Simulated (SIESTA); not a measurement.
# CsAu under changes of volume

One of the cells (38.600 Å³/atom); the others are scaled copies at fixed shape and fractional positions:

```
Au Cs
1.0
     4.25800    0.00000    0.00000
     0.00000    4.25800    0.00000
     0.00000    0.00000    4.25800
Au Cs
1 1
Direct
  0.00000 0.00000 0.00000
  0.50000 0.50000 0.50000
```

```yaml
Program: SIESTA 5.4.2
Functional: PBEsol
Potentials_or_basis: PseudoDojo 0.4 standard (PBEsol files)
Basis: DZP (energy shift 0.003 Ry; two zetas on semicore shells; d shell added on Cs)
Grid_cutoff: 800 Ry
Energy_shift: 0.003 Ry
k_mesh: 6 × 6 × 6
Occupations: fermi-dirac, width 0.05 eV
Spin: no spin polarisation
```

```tsv
volume (Å³/atom)	energy over the lowest point (meV/atom)	pressure (GPa)	gap on the mesh (eV)
36.284	0.00	-1.8	0.60
37.056	?	?	?
37.828	19.92	-2.3	0.66
38.600	31.22	-2.4	0.68
39.372	43.11	-2.5	0.71
40.144	55.42	-2.6	0.73
40.916	68.05	-2.6	0.75
```

**Question.** What does the run at 37.056 Å³/atom give?

**Answer.** Energy over the lowest point 9.43 meV/atom; pressure -2.1 GPa; gap on the mesh 0.63 eV.

Worked out: A Birch-Murnaghan fit of order 3 (a polynomial in V^(-2/3)) to the other rows has no minimum within the range. It gives 9.44 meV/atom at 37.056 Å³/atom, against the run's 9.43, and -dE/dV = -2.1 GPa, against -2.1. A straight line through the other rows of the gap, of slope 1.25 eV per unit of ln V, gives 0.63 eV, against the run's 0.63.

Energies are extrapolated to zero smearing.

Caveats: short orbitals over semicore shells can move pressures by several GPa; spin-orbit coupling is left out, which moves the levels of the heavy elements; the basis of atomic orbitals isn't converged, which shifts pressures, moduli and gaps.

A mesh can miss the band edges.

Timing: 7 timed runs behind this (PBEsol single point; inputs of 2 atoms) took 37 to 48 s of wall time each (median 46 s), on one thread of Arm Neoverse V2. Launch command of the longest: `siesta < CsAu.fdf > CsAu.out 2>&1`. The hosts were shared, so the times are rough.
